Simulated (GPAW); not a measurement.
Runs of GPAW 26.7.0 on MgO. Symmetry: Fm-3m, No. 225, cubic system. Conventional cell: a = 4.194 Å, b = 4.194 Å, c = 4.194 Å, α = 90.00°, β = 90.00°, γ = 90.00°. Around Mg (site symmetry m-3m) lie 6 O at 2.10 Å. Around O (site symmetry m-3m) lie 6 Mg at 2.10 Å. The cell is a database's computed one.

| task | level | potentials or basis | cell | k mesh | cutoff (eV) | smearing | hybrids on these orbitals | oneshot functional | eigensolver | optimizer | fmax | gap on the mesh (eV) | pressure (GPa) |
| --- | --- | --- | --- | --- | --- | --- | --- | --- | --- | --- | --- | --- | --- |
| single point | RPBE | the program's PAW data sets (release 1.2.1) made for this functional, pw | as given | 11 × 11 × 11 | 800 | gaussian 0.05 eV | - | - | - | - | - | 5.00 | (b) |
| single point | RPBE+D4 | the program's PAW data sets (release 1.2.1) made for this functional, pw | as given | 11 × 11 × 11 | 800 | gaussian 0.1 eV | - | - | - | - | - | 5.00 | 4.5 |
| one-shot levels of the hybrid HSE06 | LDA | the program's PAW data sets (release 1.2.1) made for this functional, pw | as given | 7 × 7 × 7 | 600 | fermi-dirac 0.05 eV | ["HSE06", "HSE03", "B3LYP"] | HSE06 | - | - | - | 4.80 | -8.9 |
| single point | PBEsol | PAW data sets generated in the run's folder for this functional, pw | as given | 11 × 11 × 11 | 800 | gaussian 0.02 eV | - | - | - | - | - | 4.78 | 3.1 |
| relaxation of cell and atoms | BLYP+D4 | PAW data sets generated in the run's folder for this functional, pw | relaxed | 11 × 11 × 11 | 800 | fermi-dirac 0.05 eV | - | - | davidson | FIRE | 0.05 eV/Å | (a) | 0.6 |

Alike in all rows: no spin polarisation.

Estimate the missing entries.

(a) 5.07; (b) 12.1.

Caveats: the cutoff is short for stress and forces, so pressures can be off by a GPa or more (some runs); energy and the plain gap are those of the semilocal run (some runs); the hybrids' values are one shot on its orbitals and mesh (some runs); the real-space grid changes only in steps as the cell moves (some runs).

Runs at the PBE level aren't shown here.

Cost: 5 timed runs behind this (inputs of 2 atoms) took 15 s to 23 min of wall time each (median 18 s), on one thread of Arm Neoverse V1. For example: RPBE single point, 15 s; PBEsol single point, 16 s; RPBE+D4 single point, 18 s; BLYP+D4 cell relaxation, 99 s. Each time covers all that its run computed. The hosts were shared, so the times are rough.
